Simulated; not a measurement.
# HgI: pressure against volume, fitted

```yaml
crystal:
  lattice:
    - [-2.46000, 2.46000, 5.80500]
    - [2.46000, -2.46000, 5.80500]
    - [2.46000, 2.46000, -5.80500]
  atoms:
    - { symbol: Hg, position: [0.11600, 0.11600, 0.00000] }
    - { symbol: Hg, position: [0.88400, 0.88400, 0.00000] }
    - { symbol: I, position: [0.34700, 0.34700, 0.00000] }
    - { symbol: I, position: [0.65300, 0.65300, 0.00000] }
```

Atoms are numbered in the order listed.

The cell is COD entry 1011078, as deposited and not checked against the literature; nothing was relaxed. It is an old determination, and later ones may differ.

Spin–orbit coupling is left out, though it moves levels of the heavy atoms by tenths of an eV or more.

Method: DFT, LDA, all-electron LAPW, scalar-relativistic.

Numerical set-up: a Γ-centred 8×8×8 k mesh, Fermi–Dirac smearing of 0.02 eV, basis error target 0.5 meV/atom, no spin polarisation.

The cell is scaled evenly. Fractional coordinates are held (clamped ions).

| V (Å³/atom) | P (GPa) |
| --- | --- |
| 33.022 | 0.76 |
| 33.724 | -0.08 |
| 34.427 | -0.83 |
| 34.778 | -1.16 |
| 35.130 | -1.48 |
| 35.481 | -1.77 |
| 35.832 | -2.04 |
| 36.535 | -2.54 |

Task: Fit a third-order Birch–Murnaghan curve to the pressures.

Result: P = (3B0/2)(y^(7/2) − y^(5/2))[1 + (3/4)(B0′ − 4)(y − 1)] with y = (V0/V)^(2/3) fits within 0.01 GPa for V0 = 33.649 Å³/atom, B0 = 38.5 GPa and B0′ = 5.36.

Task: Predict the pressure at the withheld volume, 37.237 Å³/atom.

Result: There y = 0.9347, so the fit gives -2.97 GPa; the run gave -2.97 GPa.

Time and hardware: 9 timed runs behind this (inputs of 4 atoms) needed 4.7 to 6.7 min of wall time each (median 5.1 min), on one thread of Arm Neoverse V1. Launch command: `dft run input.yaml --threads 1 --pin off --max-ram 4096MiB --backend cpu --events-out ev --progress --plain --runs-dir out`. The hosts were shared, and the program was a development build.
